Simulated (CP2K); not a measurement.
NiO2:

```
Ni O
1.0
     2.81464    0.00000    0.00000
     1.40785    2.43724    0.00000
    -1.39207   -0.80351    4.52531
Ni O
1 2
Direct
  0.00000 0.00000 0.00000
  0.26200 0.26200 0.76900
  0.73800 0.73800 0.23100
```

Base run:

| Quantity | Value |
| --- | --- |
| Program | CP2K 2026.2 |
| Functional | TASK |
| Potentials or basis | POTENTIAL_UZH Ni GTH-SCAN-q18, O GTH-SCAN-q6; TZVP-MOLOPT-SR-GTH, TZVP-MOLOPT-SCAN-GTH basis |
| Density cutoff | 11565 eV |
| k mesh | 11 × 11 × 6 |
| Occupations | fermi-dirac, width 0.05 eV |
| Spin | collinear spin, ferromagnetic start |
| Starting moments | [1.0, 0.0, 0.0] μB |

Its results: band gap on the k mesh 1.17 eV, indirect (least direct gap 1.33 eV); pressure -9.4 GPa; net moment 0.00 μB per cell; largest force 2.098 eV/Å.

Problem. The run is repeated on the same cell with these changes: functional from TASK to r2SCAN; eps_default from 1.0E-9 to 1.0E-10. What comes out?

Solution. Band gap on the k mesh 1.13 eV, indirect (least direct gap 1.28 eV); pressure -18.4 GPa; net moment 0.00 μB per cell; largest force 2.162 eV/Å.

Caveats: the basis of atomic orbitals isn't converged, which shifts pressures, moduli and gaps; the potentials were made for another functional, which shifts forces and pressure (some runs); so large a pressure means that the cell lies far from this level's equilibrium, or that cutoff or potentials fall short (some runs); forces of over 1 eV/Å show positions far from the minimum, so gaps and moduli don't describe the material at rest (some runs).

Not every run made on this cell is shown here.

Wall time of the runs with 3 atoms in the input: TASK band structure, 4.4 min; r2SCAN band structure, 5.6 min. They ran on one thread of Arm Neoverse V2. Launch command: `OMP_NUM_THREADS=1 cp2k.psmp -i nio2_bands.inp -o nio2_bands.out`. The times give a sense of scale, and aren't a controlled comparison. The hosts were shared with other jobs, which can slow a run.
